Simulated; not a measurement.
**TiGe₂**

```
CELL_PARAMETERS angstrom
0.00000 4.29700 4.43200
2.51500 0.00000 4.43200
2.51500 4.29700 0.00000
ATOMIC_POSITIONS crystal
Ti 0.00000 0.00000 0.00000
Ti 0.25000 0.25000 0.25000
Ge 0.66700 0.66700 0.33300
Ge 0.33300 0.33300 0.66700
Ge 0.58300 0.58300 0.91700
Ge 0.91700 0.91700 0.58300
```

Atom numbers follow the list: Ti1, Ti2, Ge3, Ge4, Ge5, Ge6.

The cell comes from COD entry 1539268, which wasn't checked; take it as a given geometry. It is an old determination, and later ones may differ.

Levels of theory: DFT, PBE, all-electron LAPW, scalar-relativistic; DFT, PBE, PAW with the program's default frozen-core files, scalar-relativistic.

For LAPW: a Γ-centred 8×8×8 k mesh, Fermi–Dirac smearing of 0.05 eV, basis error target 1 meV/atom, no spin polarisation. PAW takes a cutoff of 420 eV at this cell. The runs share mesh, smearing and spin set-up. Values come from LAPW unless marked.

| Quantity | Value |
| --- | --- |
| Pressure at this cell | 2.79 GPa |
| Band gap | none: bands cross the Fermi level, a metal |
| Density of states at the Fermi level (0.2 eV bin) | 2.19 states/eV per cell |
| Bader charges (from the PAW run) | Ti1 +1.16, Ge3 -0.58 e |
| Volume per atom | 107.7 bohr³ |

Task: Stress xx, yy, zz (compression positive): what does the calculation give?

Result: 2.92, 9.31, -3.86 GPa.

Task: Give the computed value. Largest force.

Result: 0.108 eV/Å on Ge3.

Task: Löwdin charges (with 0.25 e of the cell spilling out of the atomic basis, so their sizes and signs hang on that basis): what does the calculation give?

Result: Ti1 0.53, Ge3 -0.20 e.

Cost: of two timed runs behind this (inputs of 6 atoms), the shorter needed 44 s of wall time and the longer 1.7 min, on 2 threads (processor not recorded). The program was a development build.
